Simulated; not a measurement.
# Choice of functional: YS

```
Y S
1.0
     0.00000    2.74365    2.74365
     2.74365    0.00000    2.74365
     2.74365    2.74365    0.00000
Y S
1 1
Cartesian
  2.7437 2.7437 2.7437
  0.0000 0.0000 0.0000
```

Atoms are numbered in the order listed.

The cell is COD entry 1539528, as deposited and not checked against the literature; nothing was relaxed.

Spin polarisation is left out, and whether a magnetic state lies lower isn't shown here.

One fixed cell is solved with several functionals by LAPW (all electrons), scalar-relativistically. A positive pressure means that the functional wants a larger cell.

Sampling and basis: a Γ-centred 8×8×8 k mesh, Fermi–Dirac smearing of 0.01 eV, basis error target 0.25 meV/atom, no spin polarisation.

```tsv
setting	P (GPa)	lowest level at Γ above −25 eV, from the valence-band top or, without a gap, the Fermi level (eV)
PBE	2.37	?
LDA	-3.79	-23.18
PBEsol	?	-23.19
r²SCAN	2.29	-24.41
```

Problem. What belongs in the row "PBE", column "lowest level at Γ above −25 eV, from the valence-band top or, without a gap, the Fermi level (eV)"?

Solution. -23.32.

Problem. Give the missing entry: row "PBEsol", column "P (GPa)".

Solution. -1.42.

Timing: 4 timed runs behind this (inputs of 2 atoms) needed 4.5 to 14 s of wall time each, on one thread of Intel Xeon Platinum 8488C (Sapphire Rapids), where recorded. Launch command of the longest: `dft run input.yaml --threads 1 --pin off --max-ram 2048MiB --backend cpu --events-out ev --progress --plain --runs-dir out`. Some hosts were shared with other jobs. The program was a development build.
